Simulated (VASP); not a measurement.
# HgTe (Fm-3m) in VASP: reference runs

Aim: a first look at HgTe with PBE, on the cell as given and on a disturbed one.

Program: VASP 6.6.1. These are calculated values, not measurements. Logs are shortened: lines on timing, memory, paths and dates and some standing lists are left out, and cuts for length are marked.

## 1. The crystal as given

The structure is cubic, space group Fm-3m (No. 225). Conventional cell: a = 6.360 Å, b = 6.360 Å, c = 6.360 Å, α = 90.00°, β = 90.00°, γ = 90.00°. Hg (site symmetry m-3m) is surrounded by 6 Te at 3.18 Å. Te (site symmetry m-3m) has 6 Hg at 3.18 Å as nearest neighbours.

Measurements of this composition are mostly on another form, of space group No. 216.

## 2. Single point, PBE

INCAR

```
  PREC = Accurate
  ENCUT = 520
  EDIFF = 1E-7
  ISMEAR = -1
  SIGMA = 0.05
  LREAL = False
  LASPH = True
  NELM = 80
  ALGO = Normal
  ISIF = 2
  LWAVE = False
  LCHARG = False
  GGA = PE
  NBANDS = 16
```

KPOINTS

```
Automatic mesh
0
Gamma
  7 7 7
```

POSCAR

```
HgTe
1.0
    0.0000000000      3.1800000000      3.1800000000
    3.1800000000      0.0000000000      3.1800000000
    3.1800000000      3.1800000000      0.0000000000
Hg Te
1 1
Direct
    0.0000000000      0.0000000000      0.0000000000
    0.5000000000      0.5000000000      0.5000000000
```

Potentials or basis: VASP PAW PBE potentials, release 64 (Hg, Te).

Launch:

```bash
$ cat potpaw_PBE.64/Hg/POTCAR potpaw_PBE.64/Te/POTCAR > POTCAR
$ mpirun -np 1 vasp_std > vasp.out
```

OUTCAR:

```text
PREC = Accurate
   ENCUT = 520
   EDIFF = 1E-7
   ISMEAR = -1
   LREAL = False
   LASPH = True
   NELM = 80
   ISIF = 2
   GGA = PE

 ion  position               nearest neighbor table
   1  0.000  0.000  0.000-   2 3.18   2 3.18   2 3.18   2 3.18   2 3.18   2 3.18
   2  0.500  0.500  0.500-   1 3.18   1 3.18   1 3.18   1 3.18   1 3.18   1 3.18

  LATTYP: Found a face centered cubic cell.
 ALAT       =     6.3600000000

  Lattice vectors:

 A1 = (   0.0000000000,   3.1800000000,   3.1800000000)
 A2 = (   3.1800000000,   0.0000000000,   3.1800000000)
 A3 = (   3.1800000000,   3.1800000000,   0.0000000000)

Analysis of symmetry for initial positions (statically):
=====================================================================
 Subroutine PRICEL returns:
 Original cell was already a primitive cell.

 Routine SETGRP: Setting up the symmetry group for a
 face centered cubic supercell.

 Subroutine GETGRP returns: Found 48 space group operations
 (whereof 48 operations were pure point group operations)
 out of a pool of 48 trial point group operations.

The static configuration has the point symmetry O_h .

Analysis of symmetry for dynamics (positions and initial velocities):
=====================================================================
 Subroutine PRICEL returns:
 Original cell was already a primitive cell.

 Routine SETGRP: Setting up the symmetry group for a
 face centered cubic supercell.

 Subroutine GETGRP returns: Found 48 space group operations
 (whereof 48 operations were pure point group operations)
 out of a pool of 48 trial point group operations.

The dynamic configuration has the point symmetry O_h .

 Subroutine INISYM returns: Found 48 space group operations
 (whereof 48 operations are pure point group operations),
 and found     1 'primitive' translations

----------------------------------------------------------------------------------------

                                     Primitive cell

  volume of cell :      64.3149

  direct lattice vectors                    reciprocal lattice vectors
     0.000000000  3.180000000  3.180000000    -0.157232704  0.157232704  0.157232704
     3.180000000  0.000000000  3.180000000     0.157232704 -0.157232704  0.157232704
     3.180000000  3.180000000  0.000000000     0.157232704  0.157232704 -0.157232704

  length of vectors
     4.497199128  4.497199128  4.497199128     0.272335033  0.272335033  0.272335033

  position of ions in fractional coordinates (direct lattice)
     0.000000000  0.000000000  0.000000000
     0.500000000  0.500000000  0.500000000

  ion indices of the primitive-cell ions
   primitive index   ion index
                 1           1
                 2           2

----------------------------------------------------------------------------------------

 KPOINTS: Automatic mesh

Automatic generation of k-mesh.
 Grid dimensions read from file:
 generate k-points for:    7    7    7

 Generating k-lattice:

  Cartesian coordinates                     Fractional coordinates (reciprocal lattice)
    -0.022461815  0.022461815  0.022461815     0.142857143  0.000000000  0.000000000
     0.022461815 -0.022461815  0.022461815     0.000000000  0.142857143  0.000000000
     0.022461815  0.022461815 -0.022461815     0.000000000  0.000000000  0.142857143

  Length of vectors
     0.038905005  0.038905005  0.038905005

  Shift w.r.t. Gamma in fractional coordinates (k-lattice)
     0.000000000  0.000000000  0.000000000

 Subroutine IBZKPT returns following result:
 ===========================================

 Found     20 irreducible k-points:

 Following reciprocal coordinates:
            Coordinates               Weight
  0.000000  0.000000  0.000000      1.000000
  0.142857  0.000000  0.000000      8.000000
  0.285714  0.000000  0.000000      8.000000
  0.428571  0.000000  0.000000      8.000000
  0.142857  0.142857  0.000000      6.000000
  0.285714  0.142857  0.000000     24.000000
[... 12 lines left out ...]
 -0.428571  0.428571  0.142857     24.000000
 -0.285714  0.428571  0.142857     24.000000
   k-points           NKPTS =     20   k-points in BZ     NKDIM =     20   number of bands    NBANDS=     16
   number of dos      NEDOS =    301   number of ions     NIONS =      2
   total plane-waves  NPLWV =  46656
   dimension x,y,z NGX =    36 NGY =   36 NGZ =   36
   dimension x,y,z NGXF=    72 NGYF=   72 NGZF=   72
   ions per type =               1   1
   NGX,Y,Z   is equivalent  to a cutoff of  13.31, 13.31, 13.31 a.u.
   NGXF,Y,Z  is equivalent  to a cutoff of  26.62, 26.62, 26.62 a.u.
 SYSTEM =  unknown system
   PREC   = accura    normal or accurate (medium, high low for compatibility)
   ISTART =      0    job   : 0-new  1-cont  2-samecut
   ICHARG =      2    charge: 1-file 2-atom 10-const
   ISPIN  =      1    spin polarized calculation?
   LNONCOLLINEAR =      F non collinear calculations
   LSORBIT =      F    spin-orbit coupling
   LASPH  =      T    aspherical Exc in radial PAW
   ENCUT  =  520.0 eV  38.22 Ry    6.18 a.u.   8.36  8.36  8.36*2*pi/ulx,y,z
   NELM   =     80;   NELMIN=  2; NELMDL= -5     # of ELM steps
   EDIFF  = 0.1E-06   stopping-criterion for ELM
   LREAL  =      F    real-space projection
   EDIFFG = 0.1E-05   stopping-criterion for IOM
   NSW    =      0    number of steps for IOM
   IBRION =     -1    ionic relax: 0-MD 1-quasi-New 2-CG
   NFREE  =      0    steps in history (QN), initial steepest desc. (CG)
   ISIF   =      2    stress and relaxation
   ISYM   =      2    0-nonsym 1-usesym 2-fastsym
   POTIM  = 0.5000    time-step for ionic-motion
   TEBEG  =    0.0;   TEEND  =   0.0 temperature during run
   PSTRESS=    0.0 pullay stress
   NELECT =      18.0000    total number of electrons
   NUPDOWN=      -1.0000    fix difference up-down
   EMIN   =  10.00;   EMAX   =-10.00  energy-range for DOS
   EFERMI =   0.00;   METHOD = LEGACY
   ISMEAR =    -1;   SIGMA  =   0.05  broadening in eV -4-tet -1-fermi 0-gaus
   EFERMI_NEDOS =   21; number of points for ismear=-14 and -15
   IALGO  =     38    algorithm
   IMIX   =      4    mixing-type and parameters
     AMIX     =   0.40;   BMIX     =  1.00
     AMIX_MAG =   1.60;   BMIX_MAG =  1.00
  volume/ion in A,a.u.               =      32.16       217.01
  Fermi-wavevector in a.u.,A,eV,Ry     =   1.070850  2.023613 15.602062  1.146719
  Thomas-Fermi vector in A             =   2.206572
   LORBIT       =      0    0 simple, 1 ext, 2 COOP (PROOUT), +10 PAW based schemes
   GGA     = PE    functional components
   LHFCALC =     F    Hartree Fock is set to
   AEXX    =    0.0000 exact exchange contribution
   IVDW    =     0    specifies the selected vdW correction
   LEPSILON=     F    determine dielectric tensor
   LRPA    =     F    only Hartree local field effects (RPA)
 non-spin polarized calculation
  energy-cutoff  :      520.00
  volume of cell :       64.31
 maximum number of plane-waves:      1759
 NGX is ok and might be reduce to    36
   NGX = 17   NGY = 17   NGZ = 17

 number of electron      17.9999998 magnetization

 Free energy of the ion-electron system (eV)
  ---------------------------------------------------
  ext. energy  EPLUGINS =         0.00000000
  ---------------------------------------------------
  free energy    TOTEN  =        -3.28277411 eV

  energy without entropy =       -3.27426002  energy(sigma->0) =       -3.27851706

 E-fermi :   3.1075     XC(G=0):  -9.2807

 val. band max:        3.0910868814   @ k =  -0.1429   0.1429   0.0000
 cond. band min:       3.1993955687   @ k =   0.4286   0.0000   0.0000
 fundamental gap:      0.1083086872
 Fermi energy:         3.1074772360

 k-point     1 :       0.0000    0.0000    0.0000
  band No.  band energies     occupation
      1      -8.1727      2.00000
      2      -3.1971      2.00000
      3      -3.1971      2.00000
      4      -3.1472      2.00000
      5      -3.1472      2.00000
      6      -3.1472      2.00000
[... 8 lines left out ...]
     15      10.6496      0.00000
     16      10.6496      0.00000

 k-point     2 :       0.1429    0.0000    0.0000
  band No.  band energies     occupation
      1      -8.0384      2.00000
      2      -3.2417      2.00000
      3      -3.2417      2.00000
      4      -3.1613      2.00000
      5      -3.1284      2.00000
      6      -3.1284      2.00000
[... 8 lines left out ...]
     15      11.1246      0.00000
     16      11.1246      0.00000

 k-point     3 :       0.2857    0.0000    0.0000
  band No.  band energies     occupation
      1      -7.6929      2.00000
      2      -3.3446      2.00000
      3      -3.3446      2.00000
      4      -3.2258      2.00000
      5      -3.0785      2.00000
      6      -3.0785      2.00000
[... 8 lines left out ...]
     15      12.0491      0.00000
     16      12.0491      0.00000

 k-point     4 :       0.4286    0.0000    0.0000
  band No.  band energies     occupation
      1      -7.3504      2.00000
      2      -3.4239      2.00000
      3      -3.4239      2.00000
      4      -3.3627      2.00000
      5      -3.0369      2.00000
      6      -3.0369      2.00000
[... 8 lines left out ...]
     15      13.3622      0.00000
     16      13.3622      0.00000
[... 248 lines left out ...]
 k-point    18 :      -0.4286    0.2857    0.1429
  band No.  band energies     occupation
      1      -7.3229      2.00000
      2      -3.3642      2.00000
      3      -3.2370      2.00000
      4      -3.1845      2.00000
      5      -3.0201      2.00000
      6      -2.9734      2.00000
[... 8 lines left out ...]
     15      12.9673      0.00000
     16      14.2504      0.00000

 k-point    19 :      -0.4286    0.4286    0.1429
  band No.  band energies     occupation
      1      -7.3507      2.00000
      2      -3.2500      2.00000
      3      -3.2064      2.00000
      4      -3.0718      2.00000
      5      -2.9904      2.00000
      6      -2.8000      2.00000
[... 8 lines left out ...]
     15      13.9718      0.00000
     16      15.4183      0.00000

 k-point    20 :      -0.2857    0.4286    0.1429
  band No.  band energies     occupation
      1      -7.2936      2.00000
      2      -3.3341      2.00000
      3      -3.1815      2.00000
      4      -3.1179      2.00000
      5      -2.9899      2.00000
      6      -2.7800      2.00000
[... 8 lines left out ...]
     15      13.1181      0.00000
     16      15.2423      0.00000

------------------------ aborting loop because EDIFF is reached ----------------------------------------

  FORCE on cell =-STRESS in cart. coord.  units (eV):
  Direction    XX          YY          ZZ          XY          YZ          ZX
  --------------------------------------------------------------------------------------
  -------------------------------------------------------------------------------------
  Total       -1.4715912     -1.4715912     -1.4715912      0.0000000     -0.0000000      0.0000000
  in kB      -36.6594893    -36.6594893    -36.6594893      0.0000000     -0.0000000      0.0000000
  external PRESSURE =     -36.6594893 kB  Pullay stress =       0.0000000 kB

 VOLUME and BASIS-vectors are now :
 -----------------------------------------------------------------------------
  energy-cutoff  :      520.00
  volume of cell :       64.31
      direct lattice vectors                 reciprocal lattice vectors
     0.000000000  3.180000000  3.180000000    -0.157232704  0.157232704  0.157232704
     3.180000000  0.000000000  3.180000000     0.157232704 -0.157232704  0.157232704
     3.180000000  3.180000000  0.000000000     0.157232704  0.157232704 -0.157232704

 POSITION                                       TOTAL-FORCE (eV/Angst)
 -----------------------------------------------------------------------------------
      0.00000      0.00000      0.00000         0.000000      0.000000     -0.000000
      3.18000      3.18000      3.18000         0.000000      0.000000      0.000000
 -----------------------------------------------------------------------------------
    total drift:                               -0.000000      0.000000      0.000000

  FREE ENERGIE OF THE ION-ELECTRON SYSTEM (eV)
  ---------------------------------------------------
  free  energy   TOTEN  =        -3.2827741077 eV

  energy  without entropy=       -3.2742600177  energy(sigma->0) =       -3.27851706
```

Run time: 20 s. Hardware: 1 thread of Intel Xeon Platinum 8488C (Sapphire Rapids), shared host; peak memory 0.21 GiB.

What came out:

```yaml
Free_energy: -3.2828 eV
Pressure: -3.7 GPa
Band_gap_on_the_k_mesh: none (metal or under the smearing width)
```

Levels at points of the mesh, in eV from the Fermi level:
```tsv
k point	band 7	band 8	band 9	band 10	band 11	band 12
(0.00, 0.00, 0.00)	-1.41	-0.56	-0.56	-0.56	7.45	7.45
```

The run has no spin-orbit coupling, so splittings on Hg, Te are missing.

## 3. Single point, PBE (atoms moved at random, drawn with an rms of 0.05 Å)

INCAR

```
SYSTEM = HgTe
PREC = Accurate
ENCUT = 520
EDIFF = 1E-7
ISMEAR = -1
SIGMA = 0.05
LREAL = .False.
LASPH = .True.
NELM = 80
ALGO = Normal
ISIF = 2
LWAVE = .False.
LCHARG = .False.
GGA = PE
NBANDS = 16
```

KPOINTS

```
Automatic mesh
0
Gamma
  7 7 7
  0 0 0
```

POSCAR

```
HgTe
1.0
    0.0000000000      3.1800000000      3.1800000000
    3.1800000000      0.0000000000      3.1800000000
    3.1800000000      3.1800000000      0.0000000000
Hg Te
1 1
Direct
   -0.0164790000      0.0158170000      0.0132170000
    0.5032390000      0.5090310000      0.4889780000
```

Potentials or basis: VASP PAW PBE potentials, release 64 (Hg, Te).

Launch:

```bash
$ cat potpaw_PBE.64/Hg/POTCAR potpaw_PBE.64/Te/POTCAR > POTCAR
$ mpirun -np 1 vasp_std > vasp.out
```

Wall time 2.1 min (1 thread of Intel Xeon Platinum 8488C (Sapphire Rapids), shared host); peak memory 0.33 GiB.

The run converged. Its results:

```yaml
Free_energy: -3.2789 eV
Pressure: -3.5 GPa
Largest_force: 0.073 eV/Å
Band_gap_on_the_k_mesh: none (metal or under the smearing width)
```

Forces on the atoms (eV/Å):
```
Hg  -0.068 -0.009  0.025
Te   0.068  0.009 -0.025
```

Stress tensor (GPa, compression positive):
```
-3.37 -0.01  0.01
-0.01 -3.65  0.00
 0.01  0.00 -3.61
```

Levels at points of the mesh, in eV from the Fermi level:
```csv
k point,band 7,band 8,band 9,band 10,band 11,band 12
"(0.00, 0.00, 0.00)",-1.41,-0.55,-0.55,-0.54,7.20,7.23
```
